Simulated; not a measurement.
# ZnCdSe2 (R3m): tuning lower state search

Aim: find the choice of lower state search that runs ZnCdSe2 fastest, at PBE. This setting moves, with any that are tied to it; all else stays.

All numbers are computed with an electronic-structure code; they aren't measurements. Logs are shortened: lines on timing, memory, paths and dates and some standing lists are left out, and cuts for length are marked.

**1. The crystal as given**

Symmetry: R3m, No. 160, trigonal system. The conventional cell has a = 4.225 Å, b = 4.225 Å, c = 20.751 Å, α = 90.00°, β = 90.00°, γ = 120.00°. Cd (site symmetry 3m) has 4 Se at 2.64 to 2.69 Å as nearest neighbours. Se (site symmetry 3m) has 1 Zn at 2.47 Å and 3 Cd at 2.64 Å as nearest neighbours. Se (site symmetry 3m) has 3 Zn at 2.55 Å and 1 Cd at 2.69 Å as nearest neighbours. Around Zn (site symmetry 3m) lie 4 Se at 2.47 to 2.55 Å.

The cell comes from a database or a generator and needn't be the stable form of this composition.

**2. With lower state search off**

input.yaml

```yaml
crystal:
  lattice:
    - [2.1124767937, 1.2196390455, 6.9168359716]
    - [-2.1124767937, 1.2196390455, 6.9168359716]
    - [0.0, -2.439278091, 6.9168359716]
  atoms:
    - { symbol: Cd, position: [0.999172, 0.999172, 0.999172] }
    - { symbol: Se, position: [0.380978, 0.380978, 0.380978] }
    - { symbol: Se, position: [0.869654, 0.869654, 0.869654] }
    - { symbol: Zn, position: [0.500196, 0.500196, 0.500196] }
kpoints:
  mp_grid: { grid: [7, 7, 7] }
scf:
  occupations: { method: fermi_dirac, width: 0.05 }
  lower_state_search: "off"
hamiltonian:
  xc: pbe
  pseudopotentials: { kind: all_electron, lapw: { basis_error: 0.002 } }
output:
  forces: true
  stress: true
  eigenvalues: true
```

Potentials or basis: all-electron LAPW, scalar-relativistic.

Launch:

```console
$ dft run input.yaml --threads 32 --pin off --max-ram 65536MiB --backend cpu --events-out ev --progress --plain --runs-dir out
```

Standard output:

```text
Warning: RAYON_NUM_THREADS=56 ignored (pool sized by the plan → 32); use --threads N
LAPW: plane waves up to 8.577 Å⁻¹, error target 2.0e-3 eV per atom; small_component_spin mean_spin; Zn in spheres of 1.260 Å, 20 of its electrons in bands, Dirac shells []; Se in spheres of 1.214 Å, 24 of its electrons in bands, Dirac shells []; Cd in spheres of 1.310 Å, 20 of its electrons in bands, Dirac shells [] (how accurate: hamiltonian.pseudopotentials.lapw.basis_error, Limitations)
Engine: dft, aarch64-unknown-linux-gnu
Pseudopotentials: kind: all_electron
Pseudopotential: Cd, LAPW, valence charge 20, lapw/all_electron/scalar/gaussian/Cd, Koelling and Harmon's equation, gaussian nucleus
Pseudopotential: Se, LAPW, valence charge 24, lapw/all_electron/scalar/gaussian/Se, Koelling and Harmon's equation, gaussian nucleus
Pseudopotential: Zn, LAPW, valence charge 20, lapw/all_electron/scalar/gaussian/Zn, Koelling and Harmon's equation, gaussian nucleus
Functional definition: PBE
  parameter kappa = 0.804
  parameter beta = 0.06672455060314922
  exchange = pbe_x(kappa = kappa, mu = beta*pi^2/3)
  correlation = pbe_c(beta = beta)
Crystal: 4 atoms, lattice volume = 106.926 Å³
Basis set: ecut = 280.27644212642537 eV, 1105 PW (Γ), FFT grids on a1−a3, a2−a3, a3, exchange–correlation at level 2
Bands: 53, of which v1, the nominal top of the filled ones, is band 44 counted from 1 (43 counted from 0)
Symmetry: 6 space group operations
Space group: R3m (ITA 160), of the structure as read, at distance tolerance 4.7e-5 Å
k-points: 44 of 343 (time reversal used)
Non-local potential: Cd, projectors of the file, none
Non-local potential: Se, projectors of the file, none
Non-local potential: Zn, projectors of the file, none
Initial density: superposition of atomic densities (chi_scale 0.1, normalization cell, long waves kept (reshape's long-wave potential 0.05 eV rms))
Initial wavefunctions: plane waves of lowest kinetic energy (no species holds an atomic orbital)
Functional: x = pbe(κ = 0.804, μ = 0.2195149727645171), c = pbe(β = 0.06672455060314922)
iter 1 solved again at ethr=2.18e-3 eV; its pass at ethr=1.00e-1 eV (dr2=1.92e0 eV) is discarded
SCF iter   1: F=—  HF=-333363.073854 eV  |F-HF|=—  |Δ(HF+E_count)|=         —  Δρ=2.95e-2  dr2=1.92e0  ethr=2.18e-3  ⟨swp⟩=2.0  Hψ=14424  notcnv=0
preconditioner: auto → Resta (q_TF=auto, 2.641 Å⁻¹)  ε∞=4.4  [insulator: Δε(μ)=1.117 eV  Ē_g=11.692 eV  σ=0.050 eV  W_gap=1.00  n_scr=28 (ndim 8)  ℏωp=21.5 eV  f_vac=0.225  D(μ)=0.00/eV (n_scr^D=0)  ε∞_Penn≈4.4]
SCF iter   2: F=—  HF=-333362.483837 eV  |F-HF|=—  |Δ(HF+E_count)|=   5.90e-1  Δρ=1.38e-2  dr2=3.83e-1  ethr=2.18e-3  ⟨swp⟩=2.0  Hψ=7073  notcnv=0
SCF iter   3: F=—  HF=-333362.437005 eV  |F-HF|=—  |Δ(HF+E_count)|=   4.68e-2  Δρ=8.06e-3  dr2=1.26e-1  ethr=4.35e-4  ⟨swp⟩=2.0  Hψ=7052  notcnv=0
SCF iter   4: F=—  HF=-333362.379290 eV  |F-HF|=—  |Δ(HF+E_count)|=   5.77e-2  Δρ=3.65e-3  dr2=2.18e-2  ethr=1.44e-4  ⟨swp⟩=2.2  Hψ=7060  notcnv=0
iter 5 solved again at ethr=2.31e-6 eV; its pass at ethr=2.48e-5 eV (dr2=2.03e-3 eV) is discarded
SCF iter   5: F=—  HF=-333362.382243 eV  |F-HF|=—  |Δ(HF+E_count)|=   2.95e-3  Δρ=1.19e-3  dr2=2.03e-3  ethr=2.31e-6  ⟨swp⟩=2.0  Hψ=11436  notcnv=0
SCF iter   6: F=—  HF=-333362.382063 eV  |F-HF|=—  |Δ(HF+E_count)|=   1.80e-4  Δρ=4.67e-4  dr2=3.46e-4  ethr=2.30e-6  ⟨swp⟩=3.0  Hψ=6888  notcnv=0
SCF iter   7: F=—  HF=-333362.382676 eV  |F-HF|=—  |Δ(HF+E_count)|=   6.13e-4  Δρ=1.68e-4  dr2=5.73e-5  ethr=3.93e-7  ⟨swp⟩=3.0  Hψ=7005  notcnv=0
SCF iter   8: F=—  HF=-333362.382771 eV  |F-HF|=—  |Δ(HF+E_count)|=   9.45e-5  Δρ=7.54e-5  dr2=1.10e-5  ethr=6.51e-8  ⟨swp⟩=3.0  Hψ=7010  notcnv=0
SCF iter   9: F=—  HF=-333362.382802 eV  |F-HF|=—  |Δ(HF+E_count)|=   3.13e-5  Δρ=2.41e-5  dr2=9.37e-7  ethr=1.25e-8  ⟨swp⟩=3.0  Hψ=7180  notcnv=0
SCF iter  10: F=-333362.382804 eV  HF=-333362.382804 eV  |F-HF|=4.11e-8  |Δ(HF+E_count)|=   1.89e-6  Δρ=7.04e-6  dr2=6.90e-8  ethr=1.06e-9  ⟨swp⟩=3.0  Hψ=7223  notcnv=0
SCF 1 converged in 10 iterations: F = -333362.382804 eV  dr2 = 6.90e-8
SCF converged after 10 iterations
Free energy (F): -333362.382804 eV
Harris-Foulkes:  -333362.382804 eV  (|F-HF|=4.11e-8)
Internal energy: -333362.382784 eV  (E = F + TS)
E sigma→0 (E₀):  -333362.382794 eV
Entropy (-TS):   -0.000020 eV (-0.005 meV/atom)
Fermi energy:    7.800127 eV
--- Per-component energies (eV) ---
  E_band       = -4382.843088
  E_kinetic    = 344635.343053
  E_xc         = -10951.566351
  E_electrostatic = -667046.159486  (all electrons and nuclei)
  E_smearing   = -0.000020  (= −TS)
  E_closure    = 0.000000  (closes the sum)
  E_atoms      = -333350.955527  (free atoms, spherical and without spin; not in F)
  Σ components = -333362.382804   (vs F -333362.382804, Δ=0.00e0)
  Basis errors (estimates in eV, not in F): energy 8.8e-4 per atom: plane waves 7.9e-4 (4.7e-4 summed), levels above the bands 2.2e-79, relativity 5.7e-8, radial functions 8.6e-5, core shells 2.5e-6; eigenvalues (radial functions only) 2.2e-6; not estimated: angular momenta, meshes, grids; target (lapw.basis_error) 2.0e-3; muffin-tin radii Zn 1.260 Å, Se 1.214 Å, Cd 1.310 Å
--- Forces (eV/Å), atoms counted from 1 ---
  atom   1  Cd     0.00000000     0.00000000    -0.08374581
  atom   2  Se    -0.00000000    -0.00000000     0.01344941
  atom   3  Se    -0.00000000    -0.00000000     0.03798374
  atom   4  Zn     0.00000000     0.00000000     0.03227229
  max |Σ_I F_I| component: 4.04e-5 eV/Å
--- Stress (GPa, compression-positive) ---
       -0.283494       0.000000      -0.000000
        0.000000      -0.283494      -0.000000
       -0.000000      -0.000000      -0.162104
  P = ⅓ Tr σ = -0.2430 GPa (-2.430 kbar)
--- Band table (eV; the first three rows and the last of 44) ---
  k-point 0: bands = ["-199.6834", "-199.4800", "-139.1524", "-139.1524", "-139.1430", "-138.9576", "-138.9411", "-138.9411", "-117.7025", "-94.1521", "-71.8737", "-71.8716", "-71.8716", "-55.2210", "-55.2210", "-55.2156", "-39.3651", "-39.3651", "-39.3563", "-39.3563", "-39.3559", "-39.1711", "-39.1647", "-39.1647", "-39.1520", "-39.1520", "-5.2233", "-4.6878", "-0.3731", "-0.3731", "-0.1711", "-0.0711", "-0.0711", "1.1175", "1.1175", "1.3077", "1.3425", "1.3425", "2.8920", "6.5901", "6.5901", "7.3280", "7.4463", "7.4463", "8.0722", "9.8295", "13.1788", "13.1788", "13.2000", "13.9525", "13.9525", "15.2884", "16.8533"]
  k-point 1: bands = ["-199.6834", "-199.4800", "-139.1524", "-139.1524", "-139.1430", "-138.9576", "-138.9411", "-138.9411", "-117.7025", "-94.1521", "-71.8737", "-71.8716", "-71.8716", "-55.2211", "-55.2210", "-55.2156", "-39.3651", "-39.3650", "-39.3563", "-39.3563", "-39.3559", "-39.1711", "-39.1648", "-39.1647", "-39.1520", "-39.1520", "-5.1418", "-4.6556", "-0.3475", "-0.3376", "-0.1576", "-0.0729", "-0.0689", "1.1264", "1.1365", "1.3054", "1.3424", "1.3463", "3.0339", "5.7227", "6.2363", "6.4269", "7.1754", "7.2002", "9.2860", "10.6088", "12.7443", "13.2818", "13.6027", "13.6497", "14.3841", "15.2756", "17.0730"]
  k-point 2: bands = ["-199.6834", "-199.4800", "-139.1524", "-139.1524", "-139.1430", "-138.9576", "-138.9411", "-138.9411", "-117.7025", "-94.1521", "-71.8737", "-71.8716", "-71.8716", "-55.2212", "-55.2211", "-55.2156", "-39.3651", "-39.3650", "-39.3563", "-39.3563", "-39.3559", "-39.1711", "-39.1648", "-39.1647", "-39.1520", "-39.1520", "-4.9383", "-4.5940", "-0.2958", "-0.2567", "-0.1251", "-0.0552", "-0.0448", "1.1585", "1.1770", "1.3007", "1.3462", "1.3760", "3.2731", "4.6359", "4.9713", "6.1061", "6.5931", "6.7070", "10.4124", "11.2469", "12.3332", "13.2429", "14.1659", "14.4570", "15.0764", "15.3198", "16.3280"]
  k-point 43: bands = ["-199.6834", "-199.4800", "-139.1524", "-139.1524", "-139.1430", "-138.9576", "-138.9411", "-138.9411", "-117.7025", "-94.1521", "-71.8737", "-71.8716", "-71.8716", "-55.2211", "-55.2210", "-55.2156", "-39.3651", "-39.3650", "-39.3563", "-39.3563", "-39.3559", "-39.1711", "-39.1648", "-39.1648", "-39.1520", "-39.1520", "-5.0025", "-4.8090", "-0.3465", "-0.3331", "-0.2344", "-0.0734", "-0.0676", "1.1208", "1.1329", "1.1726", "1.3364", "1.3415", "4.3314", "4.7451", "6.0726", "6.5023", "6.6790", "7.0975", "10.2227", "10.6895", "12.2573", "13.3190", "13.6577", "13.8285", "14.5332", "14.6458", "16.3718"]
```

Run time: 8.2 s. Hardware: 32 threads of Arm Neoverse N1, host not shared; peak memory 1.5 GiB.

Results:

| Quantity | Value |
| --- | --- |
| Free energy | -333362.3828 eV |
| Pressure | -0.2 GPa |
| Largest force | 0.084 eV/Å |
| Band gap on the k mesh | 0.63 eV, direct |

**3. With lower state search light**

Changes to input.yaml since step 2:

```diff
@@ -14,3 +14,3 @@
   occupations: { method: fermi_dirac, width: 0.05 }
-  lower_state_search: "off"
+  lower_state_search: light
 hamiltonian:
```

Potentials or basis: all-electron LAPW, scalar-relativistic.

Launch:

```console
$ dft run input.yaml --threads 32 --pin off --max-ram 65536MiB --backend cpu --events-out ev --progress --plain --runs-dir out
```

Run time: 8.2 s. Hardware: 32 threads of Arm Neoverse N1, host not shared; peak memory 1.5 GiB.

The run converged. Its results:

```yaml
Free_energy: -333362.3828 eV
Pressure: -0.2 GPa
Largest_force: 0.084 eV/Å
Band_gap_on_the_k_mesh: 0.63 eV, direct
```

**4. With lower state search standard**

Changes to input.yaml since step 3:

```diff
@@ -14,3 +14,3 @@
   occupations: { method: fermi_dirac, width: 0.05 }
-  lower_state_search: light
+  lower_state_search: standard
 hamiltonian:
```

Launch:

```console
$ dft run input.yaml --threads 32 --pin off --max-ram 65536MiB --backend cpu --events-out ev --progress --plain --runs-dir out
```

Run time: 8.2 s. Hardware: 32 threads of Arm Neoverse N1, host not shared; peak memory 1.4 GiB.

Results (log left out):

- Free energy: -333362.3828 eV
- Pressure: -0.2 GPa
- Largest force: 0.084 eV/Å
- Band gap on the k mesh: 0.63 eV, direct

**5. With lower state search full**

Changes to input.yaml since step 4:

```diff
@@ -14,3 +14,3 @@
   occupations: { method: fermi_dirac, width: 0.05 }
-  lower_state_search: standard
+  lower_state_search: full
 hamiltonian:
```

Launch:

```console
$ dft run input.yaml --threads 32 --pin off --max-ram 65536MiB --backend cpu --events-out ev --progress --plain --runs-dir out
```

Run time: 75 s. Hardware: 32 threads of Arm Neoverse N1, host not shared; peak memory 2.7 GiB.

Results (log left out):

| Property | Result |
| --- | --- |
| Free energy | -333362.3828 eV |
| Pressure | -0.2 GPa |
| Largest force | 0.084 eV/Å |
| Band gap on the k mesh | 0.63 eV, direct |

**6. Result**

```csv
lower state search,energy less the last converged row (meV/atom),SCF cycles,wall time (s),peak memory (GiB)
off,0.00,10,8.2,1.5
light,0.00,10,8.2,1.5
standard,0.00,10,8.2,1.4
full,0.00,12,75,2.7
```

Fastest here: light (8.2 s), level within noise with off, standard; slowest of those that converged: full (75 s). These are single runs, one after another on one machine, so differences under about a fifth mean little.

Caveats: an odd mesh through Γ misses points on the zone boundary, where band edges often lie.
